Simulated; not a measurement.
## What is wrong with this input? (Ti₂C)

Intended: Ti₂C, PBEsol, plane waves and PAW. The input:

```yaml
crystal:
  lattice:
    - [1.540698181, 0.8895225095, 4.8137698526]
    - [-1.540698181, 0.8895225095, 4.8137698526]
    - [0.0, -1.779045019, 4.8137698526]
  atoms:
    - { symbol: Ti, position: [0.2657487911, 0.1830457556, 0.2884663002] }
    - { symbol: Ti, position: [0.7076403146, 0.8028968997, 0.776128927] }
    - { symbol: C, position: [0.4766498835, 0.4762964477, 0.5439943281] }
basis:
  ecutwfc: 420
kpoints:
  mp_grid: { grid: [6, 6, 6] }
hamiltonian:
  xc: pbesol
scf:
  occupations: { method: gaussian, width: 0.1 }
output:
  forces: true
  stress: true
  eigenvalues: true
relax:
  adjacent_minimum: "off"
  f_tol: 0.005
  max_steps: 3
  cell: { stress_tol: 0.05 }
```

Command:

```bash
dft run input.yaml --threads 1 --pin off --max-ram 2560MiB --backend cpu --events-out ev --progress --plain --runs-dir out
```

The program printed (HF is the Harris–Foulkes energy, dr2 the density residual in eV):

```text
SCF iter   2: HF=-5196.181743 eV  Δρ=4.24e-3  dr2=9.16e-3
SCF iter   3: HF=-5196.179541 eV  Δρ=9.70e-4  dr2=8.95e-4
SCF iter   4: HF=-5196.179355 eV  Δρ=3.08e-4  dr2=6.61e-5
   ...
SCF 1 converged in 7 iterations: F = -5196.179344 eV  dr2 = 1.17e-8
relax step   1: F+E_penalty+E_count = -5196.17934383 eV  Δ(F+E_penalty+E_count) = +0.000e0 eV  max|allowed force component| = 2.448e0 eV/Å  Δτ_max = 0.0000 Å  P = +4.066 GPa  Ω = 39.583 Å³  (7 SCF iters, dr2 threshold 1.00e-7 eV, accepted)
Crystal: 3 atoms, lattice volume = 36.557 Å³
Basis set: ecut = 420 eV, 695 PW (Γ), FFT grids on a1−a3, a2−a3, a3, exchange–correlation on 48×48×72 points (8 copies of the dense FFT grid, shifted against one another)
Initial density: handed on by an earlier stage of this run
SCF 2 converged in 7 iterations: F = -5196.446910 eV  dr2 = 6.10e-8
relax step   2: F+E_penalty+E_count = -5196.44690981 eV  Δ(F+E_penalty+E_count) = -2.676e-1 eV  max|allowed force component| = 1.062e0 eV/Å  Δτ_max = 0.1653 Å  P = +7.602 GPa  Ω = 36.557 Å³  energy of the carried Pulay correction = +2.735e-3 eV  (7 SCF iters, dr2 threshold 3.00e-7 eV, accepted)
Crystal: 3 atoms, lattice volume = 38.627 Å³
Basis set: ecut = 420 eV, 745 PW (Γ), FFT grids on a1−a3, a2−a3, a3, exchange–correlation on 48×48×72 points (8 copies of the dense FFT grid, shifted against one another)
SCF iter   8: HF=-5196.577972 eV  Δρ=1.76e-6  dr2=1.22e-9
SCF iter   9: HF=-5196.577972 eV  Δρ=3.72e-7  dr2=8.22e-11
SCF iter  10: F=-5196.577972 eV  HF=-5196.577972 eV  Δρ=8.81e-8  dr2=2.25e-12
SCF 3 converged in 10 iterations: F = -5196.577972 eV  dr2 = 2.25e-12
relax step   3: F+E_penalty+E_count = -5196.57797157 eV  Δ(F+E_penalty+E_count) = -1.311e-1 eV  max|allowed force component| = 3.758e-1 eV/Å  Δτ_max = 0.0597 Å  P = -0.252 GPa  Ω = 38.627 Å³  energy of the carried Pulay correction = +8.413e-4 eV  (10 SCF iters, accepted)
Step failed. What follows is not a result of the run: it is the report of the last solve that finished, which converged after 10 SCF iterations.
Free energy (F): -5196.577972 eV
E sigma→0 (E₀):  -5196.570047 eV
Entropy (-TS):   -0.015850 eV (-5.283 meV/atom)
Fermi energy:    13.568279 eV
--- Forces (eV/Å), atoms counted from 1 ---
  atom   1  Ti    -0.09969826    -0.04284327    -0.22351314
  atom   2  Ti     0.37582677    -0.21341014    -0.14260029
  atom   3  C     -0.27612857     0.25625353     0.36611366
--- Stress (GPa, compression-positive) ---
        0.596454      -1.942949      -1.856074
       -1.942949      -1.026450       0.872456
       -1.856074       0.872456      -0.755448
  P = ⅓ Tr σ = -0.3951 GPa (-3.951 kbar)
```

Problem. Name the fault and the cure.

Solution. The fault is a relaxation cut at too few steps. Forces or stress still stood over their tolerances at the last step allowed. The cure is more steps.

The change to the input:

```diff
 relax:
-  max_steps: 3
+  max_steps: 100
```

The mended run converges, with a pressure of -0.03 GPa, no gap.

The mended run took 62 s on 1 thread of Arm Neoverse V1, with other jobs on the host, peak memory 0.39 GiB.